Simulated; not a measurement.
NbN under strains and displacements

Computed with DFT PBE, scalar-relativistic, plane waves, PAW.

Cutoff 420 eV; k points 18×18×8 on the computed 4-atom cell (Γ-centred); Gaussian smearing, width 0.10 eV; no spin polarisation.

Reference cell:

```
Nb N
1.0
     2.96700    0.00000    0.00000
    -1.48350    2.56950    0.00000
     0.00000    0.00000    5.53800
Nb N
2 2
Direct
  0.33333 0.66667 0.25000
  0.66667 0.33333 0.75000
  0.00000 0.00000 0.00000
  0.00000 0.00000 0.50000
```

Each variant moves atoms of this cell by the vectors given, if any (Å), and then applies a symmetric strain (tensor components, Cartesian axes). The reference cell isn't relaxed at this level. Energies are per atom at zero smearing, counted from the lowest variant. Pressure is positive in compression.

1. strain (xx yy zz yz xz xy, %) -0.10 -0.10 5.90 0.00 0.00 0.00
2. strain (xx yy zz yz xz xy, %) -4.53 -4.53 -1.53 0.00 0.00 0.00
3. strain (xx yy zz yz xz xy, %) 6.14 6.14 0.14 0.00 0.00 0.00
4. strain (xx yy zz yz xz xy, %) -3.22 -3.22 5.78 0.00 0.00 0.00

```tsv
result	ΔE (meV/atom)	P (GPa)
A	141.5	51.59
B	41.9	9.47
C	86.9	-25.76
D	0.0	-10.88
```

Q: Which variant gave which result?

A: A is 2, B is 4, C is 3, D is 1. The pressure falls as the cell grows: from the smallest volume to the largest the variants are 2, 4, 1, 3.

This form isn't the usual stable structure of the compound.

Cost: 4 timed runs behind this (PBE single point; inputs of 4 atoms) took 7.1 to 10 s of wall time each, on one thread (processor not recorded). Launch command: `dft run input.yaml --threads 1 --pin off --max-ram 1331MiB --backend cpu --events-out ev --progress --plain --runs-dir out`. The program was a development build.
